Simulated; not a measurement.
MgCu4Sn:

```
Sn Cu Mg
1.0
     0.00000    3.52100    3.52100
     3.52100    0.00000    3.52100
     3.52100    3.52100    0.00000
Sn Cu Mg
1 4 1
Direct
  0.00000 0.00000 0.00000
  0.87500 0.37500 0.37500
  0.37500 0.37500 0.37500
  0.37500 0.37500 0.87500
  0.37500 0.87500 0.37500
  0.75000 0.75000 0.75000
```

| Item | Value |
| --- | --- |
| Program | unnamed code |
| Task | single point |
| Functional | PBE |
| Potentials or basis | built-in PAW |
| Cutoff | 420 eV (not typed: the program's choice for these potentials) |
| k mesh | 7 × 7 × 7 |
| Occupations | fermi-dirac, width 0.05 eV |
| Spin | no spin polarisation |

On this cell: pressure 1.9 GPa; largest force zero by symmetry; band gap on the k mesh none (metal or under the smearing width).

The same run follows on a disturbed copy (atoms moved at random, drawn with an rms of 0.05 Å):

```
CELL_PARAMETERS angstrom
0.00000 3.52100 3.52100
3.52100 0.00000 3.52100
3.52100 3.52100 0.00000
ATOMIC_POSITIONS crystal
Sn 0.99365 0.99698 0.99870
Cu 0.88510 0.37425 0.36818
Cu 0.38851 0.36825 0.37319
Cu 0.38174 0.37841 0.87230
Cu 0.37356 0.88749 0.37170
Mg 0.74198 0.76206 0.76374
```

What changes?

The energy (extrapolated to zero smearing) moves by +10.7 meV/atom; pressure 2.2 GPa; largest force 0.774 eV/Å; band gap on the k mesh none (metal or under the smearing width).

Forces on the atoms (eV/Å):
```
Sn   0.174  0.250  0.303
Cu   0.406 -0.260 -0.147
Cu   0.400 -0.003  0.189
Cu  -0.131 -0.270  0.197
Cu  -0.479  0.387 -0.469
Mg  -0.370 -0.105 -0.073
```

Stress tensor (GPa, compression positive):
```
2.17 0.11 0.26
0.11 2.27 0.51
0.26 0.51 2.26
```

Caveats: the cell's inner coordinates are idealised or old, which leaves forces on the atoms.

Time and hardware: of two timed runs behind this (PBE single point; inputs of 6 atoms), the shorter needed 6.6 s of wall time and the longer 41 s, on 2 threads of Intel Xeon at 2.7 GHz. Launch command: `dft run input.yaml --threads 2 --pin off --max-ram 5120MiB --backend cpu --events-out ev --progress --plain --runs-dir out`. The hosts were shared, so the times are rough. The program was a development build.
